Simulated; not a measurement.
## Single run: NaCuO2

Input:

```yaml
crystal:
  lattice:
    - [3.16853011, 1.37064171, 0.0]
    - [6.33706021, -2.74128342, 0.0]
    - [3.11486984, 0.0, -5.2320957]
  atoms:
    - { symbol: Na, position: [0.5, 0.25, 0.5] }
    - { symbol: Na, position: [0.5, 0.75, 0.5] }
    - { symbol: O, position: [0.3334, 0.1667, 0.2227] }
    - { symbol: O, position: [0.3334, 0.6667, 0.2227] }
    - { symbol: O, position: [0.6666, 0.3333, 0.7773] }
    - { symbol: O, position: [0.6666, 0.8333, 0.7773] }
    - { symbol: Cu, position: [0.0, 0.0, 0.0] }
    - { symbol: Cu, position: [0.0, 0.5, 0.0] }
kpoints:
  mp_grid: { grid: [7, 4, 4], shift: [0, 0, 0] }
magnetization:
  spin_polarized: true
scf:
  occupations: { method: fermi_dirac }
  mixing: { algorithm: anderson, beta: 0.1 }
hamiltonian:
  pseudopotentials: { kind: paw }
  xc: rpbe
  hubbard:
    projectors: all-electron-ortho-atomic
    sites: [{ species: Cu, l: d, u: 2.87, j: 0.91 }]
basis:
  ecutwfc: "800 eV"
output:
  forces: true
  stress: true
  eigenvalues: true
```

Run with:

```bash
dft run input.yaml --threads 1 --pin off --max-ram 2560MiB --backend cpu --events-out ev --progress --plain --runs-dir out
```

Origin of the cell: a database entry, scaled a little.

The smearing width isn't typed, so it takes its default of 0.1 eV.

Output (shortened):

```
Na: projections on atomic orbitals take those of the free atom [He] 2s2 2p6 3s1, of charge +0.00 (hamiltonian.pseudopotentials.projection_atoms); the dataset's partial waves leave at most 1.8 […]
O: projections on atomic orbitals take those of the free atom [He] 2s2 2p4, of charge +0.00 (hamiltonian.pseudopotentials.projection_atoms); the dataset's partial waves leave at most 1.9e-8 o […]
Cu: projections on atomic orbitals take those of the free atom [Ne] 3s2 3p6 3d10 4s1, of charge +0.00 (hamiltonian.pseudopotentials.projection_atoms); the dataset's partial waves leave at mos […]
band count auto-derived: 49 (N_el = 80.0; filled up to band 40; 48 by the electrons, moments and atoms)
Pseudopotentials: kind: paw
Pseudopotential: Na, paw, valence charge 9, recommended cutoff 420 eV (normal), Na.paw
Pseudopotential: O, paw, valence charge 6, recommended cutoff 420 eV (normal), O.paw
Pseudopotential: Cu, paw, valence charge 19, recommended cutoff 420 eV (normal), Cu.paw
Functional definition: RPBE
  exchange = rpbe_x(kappa = kappa, mu = beta*pi^2/3)
  correlation = pbe_c(beta = beta)
Crystal: 8 atoms, lattice volume = 90.890 Å³
[… 14 lines left out …]
Initial density: superposition of atomic densities (chi_scale 0.1, normalization cell, long waves kept (reshape's long-wave potential 0.05 eV rms))
Functional: x = rpbe, c = pbe(β = 0.066725)
SCF iter   1: F=—  HF=-18513.510209 eV  Δρ=4.72e-2  dr2=6.02e0  dr2_m=0.00e0  M=0.000 μB ∫|m|=0.000 μB  defer=16
SCF iter   2: F=—  HF=-18513.123717 eV  Δρ=4.05e-2  dr2=4.45e0  dr2_m=0.00e0  M=0.000 μB ∫|m|=0.000 μB  defer=51  κ⁻¹=1.0e0(r=1)
SCF iter   3: F=—  HF=-18508.835652 eV  Δρ=8.49e-2  dr2=1.43e0  dr2_m=4.54e0  M=3.980 μB ∫|m|=3.980 μB  defer=52
SCF iter   4: F=—  HF=-18511.312596 eV  Δρ=5.75e-2  dr2=8.37e-1  dr2_m=2.29e0  M=0.722 μB ∫|m|=1.052 μB  defer=182
SCF iter   5: F=—  HF=-18511.413746 eV  Δρ=5.16e-2  dr2=6.82e-1  dr2_m=2.02e0  M=0.548 μB ∫|m|=0.897 μB  defer=217  κ⁻¹=1.0e0(r=1)
SCF iter   6: F=—  HF=-18511.728582 eV  Δρ=4.56e-2  dr2=6.31e-1  dr2_m=1.31e0  M=0.268 μB ∫|m|=0.631 μB  defer=217  κ⁻¹=4.6e-3(r=2)
SCF iter   7: F=—  HF=-18512.155858 eV  Δρ=5.07e-3  dr2=2.63e-2  dr2_m=9.37e-3  M=0.010 μB ∫|m|=0.194 μB  defer=226  κ⁻¹=3.0e-6(r=3)
SCF iter   8: F=—  HF=-18512.164400 eV  Δρ=4.36e-3  dr2=2.62e-2  dr2_m=4.65e-3  M=0.013 μB ∫|m|=0.191 μB  defer=226  κ⁻¹=3.2e-6(r=4)
SCF iter   9: F=—  HF=-18512.193647 eV  Δρ=1.94e-3  dr2=3.69e-3  dr2_m=1.96e-3  M=0.000 μB ∫|m|=0.072 μB  defer=226  κ⁻¹=1.7e-6(r=5)
SCF iter  10: F=—  HF=-18512.197150 eV  Δρ=1.96e-3  dr2=2.08e-3  dr2_m=1.90e-3  M=0.003 μB ∫|m|=0.062 μB  defer=226  κ⁻¹=1.8e-6(r=6)
SCF iter  11: F=—  HF=-18512.197014 eV  Δρ=9.82e-4  dr2=7.59e-4  dr2_m=4.67e-4  M=0.002 μB ∫|m|=0.046 μB  defer=226  κ⁻¹=7.3e-8(r=7)
SCF iter  12: F=—  HF=-18512.197784 eV  Δρ=4.19e-4  dr2=3.51e-4  dr2_m=0.00e0  M=0.000 μB ∫|m|=0.000 μB  defer=86
SCF iter  13: F=—  HF=-18512.197785 eV  Δρ=3.62e-4  dr2=2.63e-4  dr2_m=0.00e0  M=0.000 μB ∫|m|=0.000 μB  defer=86  κ⁻¹=1.0e0(r=1)
SCF iter  14: F=—  HF=-18512.197901 eV  Δρ=1.47e-4  dr2=4.03e-5  dr2_m=0.00e0  M=0.000 μB ∫|m|=0.000 μB  defer=86  κ⁻¹=1.3e-5(r=2)
SCF iter  15: F=—  HF=-18512.197935 eV  Δρ=1.27e-4  dr2=3.31e-5  dr2_m=0.00e0  M=0.000 μB ∫|m|=0.000 μB  defer=86  κ⁻¹=2.7e-6(r=3)
SCF iter  16: F=—  HF=-18512.197954 eV  Δρ=1.04e-4  dr2=2.10e-5  dr2_m=0.00e0  M=0.000 μB ∫|m|=0.000 μB  defer=86  κ⁻¹=1.8e-6(r=4)
SCF iter  17: F=—  HF=-18512.197973 eV  Δρ=2.62e-5  dr2=1.89e-6  dr2_m=0.00e0  M=0.000 μB ∫|m|=0.000 μB  defer=86  κ⁻¹=1.9e-6(r=5)
SCF iter  18: F=—  HF=-18512.197977 eV  Δρ=2.32e-5  dr2=1.27e-6  dr2_m=0.00e0  M=0.000 μB ∫|m|=0.000 μB  defer=86  κ⁻¹=9.9e-8(r=6)
SCF iter  19: F=—  HF=-18512.197978 eV  Δρ=1.39e-5  dr2=6.23e-7  dr2_m=0.00e0  M=0.000 μB ∫|m|=0.000 μB  defer=86  κ⁻¹=4.3e-8(r=7)
SCF iter  20: F=—  HF=-18512.197977 eV  Δρ=6.84e-6  dr2=1.52e-7  dr2_m=0.00e0  M=0.000 μB ∫|m|=0.000 μB  defer=86  κ⁻¹=2.6e-8(r=7)
SCF iter  21: F=-18512.197977 eV  HF=-18512.197977 eV  Δρ=1.80e-6  dr2=5.05e-9  dr2_m=0.00e0  M=0.000 μB ∫|m|=0.000 μB
SCF 1 converged in 21 iterations: F = -18512.197977 eV  dr2 = 5.05e-9
this state was not tested for a lower state beside it, because the mixer in use, unlike msr1, does not test its closes by its own steps (another_mixer; see scf.mixing.algorithm and scf.lower_state_search)
SCF converged after 21 iterations
Magnetization: 0.0000 μB (40.0000 up, 40.0000 down)
Absolute magnetization: 0.0000 μB (∫|ρ↑−ρ↓|)
Spin contamination: 0.0000 ħ² per cell (⟨S²⟩ above its minimum at these occupations)
Per-site moments (μB) at R_I (Å): [(0.0, 0.971235), (0.0, 0.971235), (0.0, 0.756959), (0.0, 0.756959), (0.0, 0.756959), (0.0, 0.756959), (0.0, 0.756959), (0.0, 0.756959)]
Free energy (F): -18512.197977 eV
Harris-Foulkes:  -18512.197977 eV  (|F-HF|=1.03e-8)
Internal energy: -18512.185754 eV  (E = F + TS)
E sigma→0 (E₀):  -18512.191865 eV
Entropy (-TS):   -0.012224 eV (-1.528 meV/atom)
Fermi energy:    7.410881 eV
--- Per-component energies (eV) ---
  E_band       = -1441.510416
  E_kinetic    = 1537.485543
  E_local      = -14574.359760  (includes V_loc(G=0)·N_el)
  E_nonlocal   = 1182.381771
  E_hartree    = 6111.325039
  E_xc         = -555.910106
  E_vxc        = -710.236430  (∫ρ·V_xc dr)
  E_hubbard    = 1.263756  (on-site DFT+U / exact-exchange correction)
  E_vhub       = -15.542358  (the Hubbard potential's part of the band-sum identity)
  E_paw        = -4484.795499  (= ΣΔE_a)
  E_vpaw       = -1083.894629  (= ΣTr[D̂ρ^β])
  E_aug_tail   = 0.000792  (compensation charges beyond the density's cutoff)
  E_ewald      = -7729.359125
  E_core_change = -0.218165  (= ΣΔE_core)
  E_smearing   = -0.012224  (= −TS)
  Σ components = -18512.197977   (vs F -18512.197977, Δ=0.00e0)
--- DFT+U+J on-site energies (Liechtenstein; fll double counting; per corrected site; eV) ---
  site 6 (l=d): U=2.8700  J=0.9100  Tr N=9.2193  E_int=94.228871  E_dc=93.596993  E_U=0.631878
  site 7 (l=d): U=2.8700  J=0.9100  Tr N=9.2193  E_int=94.228871  E_dc=93.596993  E_U=0.631878
--- Forces (eV/Å), atoms counted from 1 ---
  atom   1  Na     0.000000     0.000000     0.000000
  atom   2  Na     0.000000     0.000000     0.000000
[… 2 lines left out …]
  atom   5  O      0.068458    -0.000130     0.567902
  atom   6  O      0.068458    -0.000130     0.567902
  atom   7  Cu     0.000000     0.000000     0.000000
  atom   8  Cu    -0.000000     0.000000     0.000000
  max |Σ_I F_I| component: 2.22e-16 eV/Å
--- Stress (GPa, compression-positive) ---
        6.879813      -0.000835       1.458561
       -0.000836      12.694884      -0.000822
        1.458554      -0.000822       9.701520
  P = ⅓ Tr σ = 9.7587 GPa (97.587 kbar)
Occupation matrices written to <dir>
```

Caveats: forces of this functional can be a tenth off on datasets made under PBE; spin is on but no moment was typed.

The run took 55 s on 1 thread of Intel(R) Xeon(R) 6975P-C (Granite Rapids), on a shared host, peak memory 1.4 GiB, from the program's own first density.
